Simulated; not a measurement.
The system is EuMg2Sb2.

```
Eu Sb Mg
1.0
     4.69500    0.00000    0.00000
    -2.34750    4.06599    0.00000
     0.00000    0.00000    7.72400
Eu Sb Mg
1 2 2
Direct
  0.00000 0.00000 0.00000
  0.33333 0.66667 0.25290
  0.66667 0.33333 0.74710
  0.66667 0.33333 0.36920
  0.33333 0.66667 0.63080
```

Base run:

* Program: an electronic-structure code
* Functional: r2SCAN
* Potentials or basis: built-in PAW
* Cutoff: 500 eV
* Density cutoff: 2000 eV
* k mesh: 7 × 7 × 4
* Occupations: fermi-dirac, width 0.05 eV
* Spin: collinear spin, ferromagnetic start
* Starting moments: [7.0, 0.0, 0.0, 0.0, 0.0] μB

Its results: band gap on the k mesh 0.13 eV, indirect (least direct gap 0.34 eV); pressure 0.1 GPa; net moment 7.00 μB per cell; site moments Eu +6.92; Sb -0.03; Mg -0.01 μB; largest force 0.033 eV/Å.

The run is repeated on the same cell with these changes: functional from r2SCAN to PBEsol; cutoff from 500 eV to 420 eV; density cutoff from 2000 eV to 1680 eV. What comes out?

Band gap on the k mesh none (metal or under the smearing width); pressure -1.3 GPa; net moment 7.00 μB per cell; site moments Eu +6.85; Sb -0.02; Mg -0.00 μB; largest force 0.191 eV/Å.

r2SCAN gives the wider gap, since meta-GGAs in the generalised Kohn-Sham scheme recover part of the derivative discontinuity.

Caveats: spin-orbit coupling is left out, which moves the levels of the heavy elements; a cell with one magnetic atom can't hold antiferromagnetic order, which such compounds often take; without U or exact exchange the f levels are misplaced, which can close gaps and shift moments and volumes; the PAW data sets come from PBE, with cores solved anew for the run's functional, which leaves a small shift of forces and pressure; the magnetic or orbital state may not be the lowest (some runs); the k mesh misses the band edges, so the gap on the mesh is wider than the one along the path (some runs).

Not every run made on this cell is shown here.

Wall-clock times with 5 atoms in the input: PBEsol band structure, 35 s; r2SCAN band structure, 96 s. They ran on 2 threads of Arm Neoverse V2. Launch command: `dft run input.yaml --threads 2 --pin off --max-ram 5632MiB --backend cpu --events-out ev --progress --plain --runs-dir out`. This isn't a like-for-like benchmark. The hosts were shared, and the program was a development build.
